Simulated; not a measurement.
## Review of an SCF result for Fe2B

Fe2B is taken as an experimental structure (space group I4/mcm), 6 atoms in the cell. Source: COD entry 1010474, which need not be the ambient phase.

These are results of DFT, PBE, PAW, plane waves, scalar-relativistic, not measurements.

```yaml
crystal:
  lattice:
    - [-2.5495, 2.5495, 2.12]
    - [2.5495, -2.5495, 2.12]
    - [2.5495, 2.5495, -2.12]
  atoms:
    - { symbol: Fe, position: [0.167, 0.667, 0.834], spin: 2.6 }
    - { symbol: Fe, position: [0.333, 0.167, 0.5], spin: -2.6 }
    - { symbol: Fe, position: [0.833, 0.333, 0.166], spin: -2.6 }
    - { symbol: Fe, position: [0.667, 0.833, 0.5], spin: 2.6 }
    - { symbol: B, position: [0.75, 0.75, 0.0] }
    - { symbol: B, position: [0.25, 0.25, 0.0] }
magnetization:
  spin_polarized: true
hamiltonian:
  xc: pbe
  pseudopotentials: { kind: paw }
basis:
  ecutwfc: 420
kpoints:
  mp_grid: { grid: [6, 6, 6] }
scf:
  occupations: { method: fermi_dirac, width: 0.1 }
  lower_state_search: "off"
output:
  forces: true
  stress: true
```

Wall time and machine: 17 s on 2 threads of Intel(R) Xeon(R) Platinum 8559C, with other jobs on the host, peak memory 0.56 GiB.

The end of the output:

```
SCF converged after 29 iterations
an eigenvalue changed by more than its tolerance at an iteration that met the thresholds in force, so the SCF went on 1 time: the last check found none over its tolerance
Magnetization: -0.0000 μB (35.0000 up, 35.0000 down)
Absolute magnetization: 4.0374 μB (∫|ρ↑−ρ↓|, with the PAW one-centre terms)
Spin contamination: 0.9777 ħ² per cell (⟨S²⟩ above its minimum at these occupations)
Per-site moments (μB) at R_I (Å): [(0.9253, 0.8972), (-0.9253, 0.8972), (-0.9253, 0.8972), (0.9253, 0.8972), (8.9748e-8, 0.8745), (8.9748e-8, 0.8745)]
Free energy (F): -18234.920057 eV
Harris-Foulkes:  -18234.920057 eV  (|F-HF|=3.19e-9)
Internal energy: -18234.570008 eV  (E = F + TS)
E sigma→0 (E₀):  -18234.745033 eV
Entropy (-TS):   -0.350049 eV (-58.341 meV/atom)
Fermi energy:    18.316512 eV
--- Forces (eV/Å), atoms counted from 1 ---
  atom   1  Fe    -0.20780755    -0.13903140    -0.00000000
  atom   2  Fe    -0.20781026     0.13902966     0.00000000
  atom   3  Fe     0.20781026     0.13902966     0.00000000
  atom   4  Fe     0.20780755    -0.13903140    -0.00000000
  atom   5  B      0.00000000     0.00000479     0.00000000
  atom   6  B      0.00000000     0.00000479     0.00000000
--- Stress (GPa, compression-positive) ---
      -14.714127       0.000000       0.000000
        0.000000     -15.777664       0.000000
        0.000000       0.000000     -12.066317
  P = ⅓ Tr σ = -14.1860 GPa (-141.860 kbar)
```

Site moments are taken inside atomic spheres and don't add up to the total.

Task: The run converged. Is this the lowest state of the cell, and if not, what lies lower and how is it reached?

Result: No. A state 131 meV/atom (0.786 eV per cell) lower exists in this cell: ferromagnetic, site moments Fe1 1.93, Fe2 1.93, Fe3 1.93, Fe4 1.93 μB, total 7.50 μB per cell, no gap on the k-mesh. It was reached from: parallel moments, default search for lower states [Fe1 4.00, Fe2 4.00, Fe3 4.00, Fe4 4.00 μB]; opposed moments +--+, default search for lower states [Fe1 4.00, Fe2 -4.00, Fe3 -4.00, Fe4 4.00 μB]. The wrong state matters: the pressure is -4.9 GPa there against -14.2 GPa here, and forces differ by up to 0.26 eV/Å (largest force 0.01 there, 0.25 eV/Å here). Signs that this run gave and the runs to the lower state didn't: a negative reading of the dielectric operator (it may be a saddle point). States within about 5 meV/atom are too close for this mesh, smearing and search to settle their order. “Lowest” means lowest among the runs made in this cell. Sign patterns typed on Fe1 Fe2 Fe3 Fe4: +--+, ++++, +-+-, +-++, 00+0; other orders that fit weren't typed.
